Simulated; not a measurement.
# Sr under changes of volume

One of the cells (57.751 Å³/atom); the others are scaled copies at fixed shape and fractional positions:

```
Sr
1.0
    -2.43500    2.43500    2.43500
     2.43500   -2.43500    2.43500
     2.43500    2.43500   -2.43500
Sr
1
Direct
  0.00000 0.00000 0.00000
```

This isn't the form of Sr at room conditions, which is fcc.

| Quantity | Value |
| --- | --- |
| Program | unnamed code |
| Functional | r2SCAN |
| Potentials or basis | all-electron LAPW, inner shells corrected to Dirac's equation |
| Cutoff | 73 eV (chosen from the basis error) |
| Basis error allowed | 0.001 eV/atom |
| k mesh | 8 × 8 × 8 |
| Occupations | fermi-dirac, width 0.05 eV |
| Spin | collinear spin, random start |
| Starting moments | [-0.45] μB |

| volume (Å³/atom) | energy over the lowest point (meV/atom) | pressure (GPa) |
| --- | --- | --- |
| 54.286 | 0.87 | 0.3 |
| 55.441 | 0.00 | 0.1 |
| 56.596 | 0.77 | -0.2 |
| 57.751 | 2.95 | -0.3 |
| 58.906 | ? | ? |
| 60.061 | 10.93 | -0.7 |
| 61.216 | 16.55 | -0.9 |

Question: What does the run at 58.906 Å³/atom give?

Answer: Energy over the lowest point 6.38 meV/atom; pressure -0.5 GPa.

Worked out: A Birch-Murnaghan fit of order 3 (a polynomial in V^(-2/3)) to the other rows has its minimum at 55.45 Å³/atom with B0 = V·E''(V) = 10.6 GPa and B' = 4.4. It gives 6.37 meV/atom at 58.906 Å³/atom, against the run's 6.38, and -dE/dV = -0.6 GPa, against -0.5.

Energies are extrapolated to zero smearing.

Caveats: the cell was measured hot, at 901 K; the starting moments weren't kept.

Run times: 7 timed runs behind this (r2SCAN single point) needed 7.6 to 10 s of wall time each (median 8.5 s), on one thread of Intel Xeon Platinum 8488C (Sapphire Rapids). Launch command: `dft run input.yaml --threads 1 --pin off --max-ram 2560MiB --backend cpu --events-out ev --progress --plain --runs-dir out`. The hosts were shared, so the times are rough. The program was a development build.
